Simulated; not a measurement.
AlBiO3 (R3c) from a database structure was relaxed with 3 functionals in a PAW code, cell and atoms free, the symmetry of the start kept (meshes: PBE 6×6×6, r2SCAN 6×6×6, PBEsol 6×6×6). (Simulation; spin polarisation is off.)

The r2SCAN result:
```cif
data_structure
_symmetry_space_group_name_H-M 'P 1'
_symmetry_Int_Tables_number 1
_cell_length_a 5.4261
_cell_length_b 5.4261
_cell_length_c 5.4261
_cell_angle_alpha 59.346
_cell_angle_beta 59.346
_cell_angle_gamma 59.346
_cell_volume 111.28
loop_
_atom_site_label
_atom_site_type_symbol
_atom_site_fract_x
_atom_site_fract_y
_atom_site_fract_z
_atom_site_occupancy
Al1 Al 0.27843 0.27843 0.27843 1
Al2 Al 0.77843 0.77843 0.77843 1
Bi1 Bi 0.00256 0.00256 0.00256 1
Bi2 Bi 0.50256 0.50256 0.50256 1
O1 O 0.55200 0.07232 0.99820 1
O2 O 0.05200 0.49820 0.57232 1
O3 O 0.99820 0.55200 0.07232 1
O4 O 0.49820 0.57232 0.05200 1
O5 O 0.57232 0.05200 0.49820 1
O6 O 0.07232 0.99820 0.55200 1
```

Space group R3c (No. 161), trigonal; conventional cell a = 5.372 Å, c = 13.357 Å, 11.13 Å³ an atom. Al has 6 O at 1.87–1.98 Å; Bi has 6 O at 2.29–2.54 Å; O has 2 Al at 1.87–1.98 Å and 2 Bi at 2.29–2.54 Å.

**Question.** Order the functionals by the relaxed volume, smallest first.
A. r2SCAN
B. PBEsol
C. PBE

**Answer.** B (11.01 Å³/atom), A (11.13 Å³/atom), C (11.45 Å³/atom).

**Question.** How does the cell change with PBEsol?

**Answer.** a = 5.363 Å, c = 13.263 Å; the volume differs by -1.1 % from r2SCAN's. Around Al lie 6 O at 1.88–1.97 Å; around Bi lie 6 O at 2.33–2.48 Å; around O lie 2 Al at 1.88–1.97 Å and 2 Bi at 2.33–2.48 Å.

**Question.** What lattice does PBE give?

**Answer.** a = 5.424 Å, c = 13.482 Å; the volume differs by +2.9 % from r2SCAN's. Al is surrounded by 6 O at 1.90–2.00 Å; Bi is surrounded by 6 O at 2.33–2.52 Å; O is surrounded by 2 Al at 1.90–2.00 Å and 2 Bi at 2.33–2.52 Å.

Wall time of the runs with 10 atoms in the input: PBE band structure, 17 s; PBE relaxation, 84 s; PBEsol relaxation, 94 s; r2SCAN relaxation, 2.5 min. They ran on 4 threads of Intel Xeon at 2.5 GHz (Skylake/Cascade Lake). Launch command: `dft run input.yaml --threads 4 --pin off --max-ram 6451MiB --backend cpu --events-out ev --progress --plain --runs-dir out`. The times give a sense of scale, and aren't a controlled comparison. The hosts were shared, and the program was a development build.
